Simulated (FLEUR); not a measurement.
# GeSe (Fm-3m) in FLEUR: further runs

Runs on GeSe. Level: PBE. Tasks: single point.

Everything below comes from runs of FLEUR MaX-R8.1 (later development tree). Logs are shortened: lines on timing, memory, paths and dates and some standing lists are left out, and cuts for length are marked.

## Step 1: Starting point

It takes space group Fm-3m (No. 225, cubic). The conventional cell has a = 5.617 Å, b = 5.617 Å, c = 5.617 Å, α = 90.00°, β = 90.00°, γ = 90.00°. Around Se (site symmetry m-3m) lie 6 Ge at 2.81 Å. Ge (site symmetry m-3m) has 6 Se at 2.81 Å as nearest neighbours.

Measurements of this composition are mostly on another form, of space group No. 62.

## Step 2: Single point, PBE, collinear spin, ferromagnetic start

inp.xml reads:

```xml
<?xml version="1.0" encoding="UTF-8" standalone="no"?>
<fleurInput fleurInputVersion="0.39">
   <comment>
      GeSe                                                                                                
   </comment>
   <calculationSetup>
      <cutoffs Kmax="4.0" Gmax="20.0" GmaxXC="20.0" numbands="0"/>
      <scfLoop itmax="80" minDistance="0.001" maxIterBroyd="15" imix="Anderson" alpha="0.01" precondParam="0.0" spinf="2.0" sdNocoIR="T"/>
      <coreElectrons ctail="T" frcor="F" kcrel="0" coretail_lmax="0"/>
      <xcFunctional name="pbe" relativisticCorrections="F"/>
      <magnetism jspins="2"/>
      <soc l_soc="F" theta="0.0" phi="0.0" spav="F"/>
      <expertModes spex="0" secvar="F"/>
      <geometryOptimization l_f="F" forcealpha="1.0" forcemix="BFGS" epsdisp="0.00001" epsforce="0.00001"/>
      <ldaU l_linMix="F" mixParam="0.05" spinf="1.0"/>
   </calculationSetup>
   <cell>
      <bzIntegration valenceElectrons="38.0" mode="gauss" fermiSmearingEnergy="0.00367493">
         <kPointListSelection listName="default-1"/>
         <!-- k-points included here -->
         <xi:include xmlns:xi="http://www.w3.org/2001/XInclude" href="kpts.xml"> </xi:include>
      </bzIntegration>
      <!-- symmetry operations included here -->
      <xi:include xmlns:xi="http://www.w3.org/2001/XInclude" href="sym.xml"> </xi:include>
      <bulkLattice scale="1.0">
         <bravaisMatrix>
            <row-1>    0.0000000000000000     5.3072082419598008     5.3072082419598008</row-1>
            <row-2>    5.3072082419598008     0.0000000000000000     5.3072082419598008</row-2>
            <row-3>    5.3072082419598008     5.3072082419598008     0.0000000000000000</row-3>
         </bravaisMatrix>
      </bulkLattice>
   </cell>
   <atomSpecies>
      <species name="Selenium (.501" element="Se" atomicNumber="34">
         <mtSphere radius="2.46" gridPoints="813" logIncrement="0.015"/>
         <atomicCutoffs lmax="7" lnonsphr="5"/>
         <electronConfig flipSpins="F">
            <coreConfig>(1s1/2) (2s1/2) (2p1/2) (2p3/2) (3s1/2) (3p1/2) (3p3/2)</coreConfig>
            <valenceConfig>(3d3/2) (3d5/2) (4s1/2) (4p1/2) (4p3/2)</valenceConfig>
            <stateOccupation state="(4p1/2)" spinUp="0.6666666666667" spinDown="0.6666666666667"/>
            <stateOccupation state="(4p3/2)" spinUp="1.5838333333333" spinDown="1.0828333333333"/>
         </electronConfig>
         <energyParameters s="4" p="4" d="4" f="4"/>
         <lo type="SCLO" l="2" n="3" eDeriv="0"/>
         <lo type="SCLO" l="0" n="4" eDeriv="2"/>
         <lo type="SCLO" l="1" n="4" eDeriv="2"/>
         <lo type="SCLO" l="3" n="4" eDeriv="2"/>
      </species>
      <species name="Germanium (Ge)" element="Ge" atomicNumber="32">
         <mtSphere radius="2.46" gridPoints="813" logIncrement="0.015"/>
         <atomicCutoffs lmax="7" lnonsphr="5"/>
         <electronConfig flipSpins="F">
            <coreConfig>(1s1/2) (2s1/2) (2p1/2) (2p3/2)</coreConfig>
            <valenceConfig>(3s1/2) (3p1/2) (3p3/2) (4s1/2) (3d3/2) (3d5/2) (4p1/2) (4p3/2)</valenceConfig>
            <stateOccupation state="(4p1/2)" spinUp="0.333333" spinDown="0.333333"/>
            <stateOccupation state="(4p3/2)" spinUp="0.666667" spinDown="0.666667"/>
         </electronConfig>
         <energyParameters s="4" p="4" d="3" f="4"/>
         <lo type="SCLO" l="0" n="3" eDeriv="0"/>
         <lo type="SCLO" l="1" n="3" eDeriv="0"/>
         <lo type="SCLO" l="1" n="3" eDeriv="1"/>
         <lo type="HELO" l="2" n="4" eDeriv="0"/>
         <lo type="HELO" l="2" n="4" eDeriv="1"/>
         <lo type="SCLO" l="3" n="4" eDeriv="2"/>
      </species>
   </atomSpecies>
   <atomGroups>
      <atomGroup species="Selenium (.501">
         <relPos label="                   1">1.000/2.000 1.000/2.000 1.000/2.000</relPos>
         <force calculate="T" relaxXYZ="TTT"/>
      </atomGroup>
      <atomGroup species="Germanium (Ge)">
         <relPos label="                   2">.0000000000 .0000000000 .0000000000</relPos>
         <force calculate="T" relaxXYZ="TTT"/>
      </atomGroup>
   </atomGroups>
   <output dos="F" band="F" slice="F">
      <checks vchk="F" cdinf="F"/>
      <bandDOS minEnergy="-.5*Htr" maxEnergy="0.5*Htr" sigma="0.015" storeEVData="T"/>
      <vacuumDOS vacdos="F" integ="F" star="F" nstars="0" locx1="0.0" locy1="0.0" locx2="0.0" locy2="0.0" nstm="0" tworkf="0.0"/>
      <unfoldingBand unfoldBand="F" supercellX="1" supercellY="1" supercellZ="1"/>
      <plotting iplot="0" polar="F">
         <plot TwoD="T" vec1="  1.0  0.0  0.0" vec2="  0.0  1.0  0.0" vec3="  0.0  0.0  1.0" zero="  0.0  0.0  0.0" file="plot"/>
      </plotting>
      <chargeDensitySlicing numkpt="0" minEigenval="0.0" maxEigenval="0.0" nnne="0" pallst="F"/>
      <specialOutput eonly="F"/>
      <moessbauerParams electricFieldGradient="T" isomerShift="T" coreHyperfine="T" valenceHyperfine="T"/>
      <magneticCircularDichroism mcd="F" energyLo="-10.0" energyUp="0.0"/>
   </output>
  <!-- We include the file relax.xml here to enable relaxations (see documentation) -->
  <xi:include xmlns:xi="http://www.w3.org/2001/XInclude" href="relax.xml"> <xi:fallback/> </xi:include>
</fleurInput>
```

crystal.txt reads:

```
GeSe
&input cartesian=F /
0.0000000000  2.8084536552  2.8084536552
2.8084536552  0.0000000000  2.8084536552
2.8084536552  2.8084536552  0.0000000000
1.8897261246
1.0 1.0 1.0

2
34 0.5000000000  0.5000000000  0.5000000000 : 0.501
32 0.0000000000  0.0000000000  0.0000000000

&kpt div1=3 div2=3 div3=3 gamma=T /
```

Potentials or basis: all-electron, FLAPW.

Launch:

```console
$ inpgen -f crystal.txt -profile fast
$ # inp.xml edited to the form shown
$ fleur_MPI
```

Log:

```text
Welcome to FLEUR        (www.flapw.de)
      MaX-Release 8.1          (www.max-centre.eu)

 ========== k-point set info ==========
 Selected k-point list: default-1
 k-point list type: mesh
 3 x 3 x 3
 Number of k points: 4

 ------------Calculation Setup---------------------------
 Number of MPI-tasks      :            1
 Number of PE/node        :            1
 Number of OMP-threads    :            1
 Most efficient MPI parallelization for:
           1           2           4
 Additional eigenvalue parallelization possible
 Number of basis functions:          415
 Approximate size of matrices (H+S) per k-point:         0.003 GB
 --------------------------------------------------------
 Iteration:     1   Distance:       4.00606150 me/bohr^3
 Iteration:     2   Distance:       3.92366716 me/bohr^3
 Iteration:     3   Distance:       1.94553064 me/bohr^3
 Iteration:     4   Distance:       1.53971277 me/bohr^3
 Iteration:     5   Distance:       0.93790926 me/bohr^3
 Iteration:     6   Distance:       0.33101716 me/bohr^3
 Iteration:     7   Distance:       0.13185649 me/bohr^3
 Iteration:     8   Distance:       0.07730247 me/bohr^3
 Iteration:     9   Distance:       0.08031634 me/bohr^3
 Iteration:    10   Distance:       0.01613482 me/bohr^3
 Iteration:    11   Distance:       0.02210683 me/bohr^3
 Iteration:    12   Distance:       0.00266795 me/bohr^3
 Iteration:    13   Distance:       0.00255896 me/bohr^3
 Iteration:    14   Distance:       0.00034498 me/bohr^3

 ********************************************************************
 Run finished successfully
 Stop message:
   all done
 ********************************************************************
```

out.xml (last iteration):

```text
<iteration numberForCurrentRun="   14" overallNumber="   14">
         <energyParameters units="Htr">
            <atomicEP atomType="1" spin="1" branch="4s" branchLowest="-7.39" branchHighest="0.18" value="-0.2293573719"/>
            <atomicEP atomType="1" spin="1" branch="4p" branchLowest="-5.17" branchHighest="0.82" value="0.1239165688"/>
            <atomicEP atomType="1" spin="1" branch="4d" branchLowest="-1.50" branchHighest="1.92" value="0.4086561189"/>
            <atomicEP atomType="1" spin="1" branch="4f" branchLowest="-9.99" branchHighest="2.84" value="0.5779830185"/>
            <loAtomicEP atomType="1" spin="1" branch="3d" branchLowest="-9.99" branchHighest="-1.50" value="-1.4993997803"/>
            <loAtomicEP atomType="1" spin="1" branch="4s" branchLowest="-7.39" branchHighest="0.18" value="-0.2293573719"/>
            <loAtomicEP atomType="1" spin="1" branch="4p" branchLowest="-5.17" branchHighest="0.82" value="0.1205994204"/>
            <loAtomicEP atomType="1" spin="1" branch="4f" branchLowest="-9.99" branchHighest="2.84" value="0.5779850524"/>
            <atomicEP atomType="2" spin="1" branch="4s" branchLowest="-5.78" branchHighest="0.56" value="-0.0581137603"/>
            <atomicEP atomType="2" spin="1" branch="4p" branchLowest="-3.83" branchHighest="1.16" value="0.1937145824"/>
            <atomicEP atomType="2" spin="1" branch="3d" branchLowest="-9.99" branchHighest="-0.65" value="-0.6553509101"/>
            <atomicEP atomType="2" spin="1" branch="4f" branchLowest="-9.99" branchHighest="2.96" value="0.5818429436"/>
            <loAtomicEP atomType="2" spin="1" branch="3s" branchLowest="-49.98" branchHighest="-5.78" value="-5.7767308107"/>
            <loAtomicEP atomType="2" spin="1" branch="3p" branchLowest="-43.62" branchHighest="-3.83" value="-3.8358106648"/>
            <loAtomicEP atomType="2" spin="1" branch="3p" branchLowest="-43.62" branchHighest="-3.83" value="-3.8358106648"/>
            <heloAtomicEP atomType="2" spin="1" branch="4d" branchLowest="1.71" branchHighest="1.71" value="1.7053690013"/>
            <heloAtomicEP atomType="2" spin="1" branch="4d" branchLowest="1.71" branchHighest="1.71" value="1.7053690013"/>
            <loAtomicEP atomType="2" spin="1" branch="4f" branchLowest="-9.99" branchHighest="2.96" value="0.5818450307"/>
            <atomicEP atomType="1" spin="2" branch="4s" branchLowest="-7.39" branchHighest="0.18" value="-0.2293588968"/>
            <atomicEP atomType="1" spin="2" branch="4p" branchLowest="-5.17" branchHighest="0.82" value="0.1239148992"/>
            <atomicEP atomType="1" spin="2" branch="4d" branchLowest="-1.50" branchHighest="1.92" value="0.4086544858"/>
            <atomicEP atomType="1" spin="2" branch="4f" branchLowest="-9.99" branchHighest="2.84" value="0.5779814030"/>
            <loAtomicEP atomType="1" spin="2" branch="3d" branchLowest="-9.99" branchHighest="-1.50" value="-1.4993998031"/>
            <loAtomicEP atomType="1" spin="2" branch="4s" branchLowest="-7.39" branchHighest="0.18" value="-0.2293588968"/>
            <loAtomicEP atomType="1" spin="2" branch="4p" branchLowest="-5.17" branchHighest="0.82" value="0.1205977533"/>
            <loAtomicEP atomType="1" spin="2" branch="4f" branchLowest="-9.99" branchHighest="2.84" value="0.5779834370"/>
            <atomicEP atomType="2" spin="2" branch="4s" branchLowest="-5.78" branchHighest="0.56" value="-0.0581106234"/>
            <atomicEP atomType="2" spin="2" branch="4p" branchLowest="-3.83" branchHighest="1.16" value="0.1937180652"/>
            <atomicEP atomType="2" spin="2" branch="3d" branchLowest="-9.99" branchHighest="-0.65" value="-0.6553506954"/>
            <atomicEP atomType="2" spin="2" branch="4f" branchLowest="-9.99" branchHighest="2.96" value="0.5818465515"/>
            <loAtomicEP atomType="2" spin="2" branch="3s" branchLowest="-49.98" branchHighest="-5.78" value="-5.7767308315"/>
            <loAtomicEP atomType="2" spin="2" branch="3p" branchLowest="-43.62" branchHighest="-3.83" value="-3.8358106501"/>
            <loAtomicEP atomType="2" spin="2" branch="3p" branchLowest="-43.62" branchHighest="-3.83" value="-3.8358106501"/>
            <heloAtomicEP atomType="2" spin="2" branch="4d" branchLowest="1.71" branchHighest="1.71" value="1.7053717869"/>
            <heloAtomicEP atomType="2" spin="2" branch="4d" branchLowest="1.71" branchHighest="1.71" value="1.7053717869"/>
            <loAtomicEP atomType="2" spin="2" branch="4f" branchLowest="-9.99" branchHighest="2.96" value="0.5818486386"/>
         </energyParameters>
         <eigenvalues>
            <eigenvaluesAt spin="1" ikpt="1" k_x="0.00000000" k_y="0.00000000" k_z="0.00000000">
                      -5.7767308550       -3.8337247905       -3.8337247905       -3.8337247905       -1.5014898728
[... 84 lines left out ...]
            <localMagMoment atomType="2" vec="0.00000   0.00000   0.00001"/>
         </magneticMomentsInMTSpheres>
         <orbitalMomentsInMTSpheres units="muBohr">
            <globalMagMoment atomType="1" vec="0.00000   0.00000   0.00000"/>
            <localMagMoment atomType="1" vec="0.00000   0.00000   0.00000"/>
            <globalMagMoment atomType="2" vec="0.00000   0.00000   0.00000"/>
            <localMagMoment atomType="2" vec="0.00000   0.00000   0.00000"/>
         </orbitalMomentsInMTSpheres>
         <moessbauerParams unitsHFF="kG" unitsIS="e/bohr^3" unitsEFG="Htr/bohr^2">
            <coreIsomerShift atomType="1" isTotal="39978.10025">
               <shell n="1" l="0" isomerShift="35696.05414"/>
               <shell n="2" l="0" isomerShift="3660.64080"/>
               <shell n="2" l="1" isomerShift="36.86610"/>
               <shell n="3" l="0" isomerShift="578.65874"/>
               <shell n="3" l="1" isomerShift="5.88048"/>
            </coreIsomerShift>
            <coreIsomerShift atomType="2" isTotal="31457.14971">
               <shell n="1" l="0" isomerShift="28559.15329"/>
               <shell n="2" l="0" isomerShift="2872.76108"/>
               <shell n="2" l="1" isomerShift="25.23534"/>
            </coreIsomerShift>
            <isomerShift atomType="1" nucleusRadius="0.0001013" averageDensity="40036.26160"/>
            <isomerShift atomType="2" nucleusRadius="0.0000986" averageDensity="31932.59885"/>
            <electricFieldGradient atomType="1" VXX="0.00000" VYY="0.00000" VZZ="0.00000" asymParam="0.00000">
            </electricFieldGradient>
            <electricFieldGradient atomType="2" VXX="0.00000" VYY="0.00000" VZZ="0.00000" asymParam="0.00000">
            </electricFieldGradient>
         </moessbauerParams>
         <totalEnergy                                    value="    -4529.3421442080" units="Htr">
            <sumOfEigenvalues                            value="    -2612.0216539423">
               <coreElectrons value="-2556.1420729313"/>
               <valenceElectrons value="-55.8795810110"/>
            </sumOfEigenvalues>
            <densityCoulombPotentialIntegral value="-7025.2088182181"/>
            <densityEffectivePotentialIntegral value="-7243.4847185401"/>
            <chargeDenXCDenIntegral value="-167.7650369689"/>
            <FockExchangeEnergyValence value="0.0000000000"/>
            <FockExchangeEnergyCore value="0.0000000000"/>
            <atomTypeDependentContributions atomType="1">
               <electronNucleiInteractionDifferentMTs value="2927.4984994599"/>
               <MadelungTerm value="-13.9307152318"/>
            </atomTypeDependentContributions>
            <atomTypeDependentContributions atomType="2">
               <electronNucleiInteractionDifferentMTs value="2524.8643308093"/>
               <MadelungTerm value="-14.1422172268"/>
            </atomTypeDependentContributions>
            <tkbTimesEntropy value="0.0000000000"/>
            <freeEnergy value="-4529.3421442080"/>
            <extrapolationTo0K value="-4529.3421442080"/>
         </totalEnergy>
         <densityConvergence units="me/bohr^3">
            <chargeDensity spin="1" distance="0.0002167743"/>
            <chargeDensity spin="2" distance="0.0002565414"/>
            <overallChargeDensity distance="0.0003264981"/>
            <spinDensity distance="0.0003449756"/>
         </densityConvergence>
      </iteration>
```

Run time: 17 s. Hardware: 1 thread of Arm Neoverse V2, shared host; peak memory 0.09 GiB.

These settings aren't checked as converged (typed here: k mesh = 3 × 3 × 3; minDistance = 0.001; alpha = 0.01): the numbers below hold their error.

What came out:

```
Free energy                                           : -123249.6785 eV
Net moment                                            : 0.00 μB per cell
Valence electrons inside the program's atomic spheres : Se 14.62; Ge 20.38 (radii Se 2.46, Ge 2.46 bohr)
```

Caveat: the k mesh is coarse (spacing up to 0.65 Å⁻¹), so the values aren't converged; this odd mesh misses L, where the gap lies, so gap, dielectric constants and Born charges aren't listed.

(Part 1 of 3 ends here.)
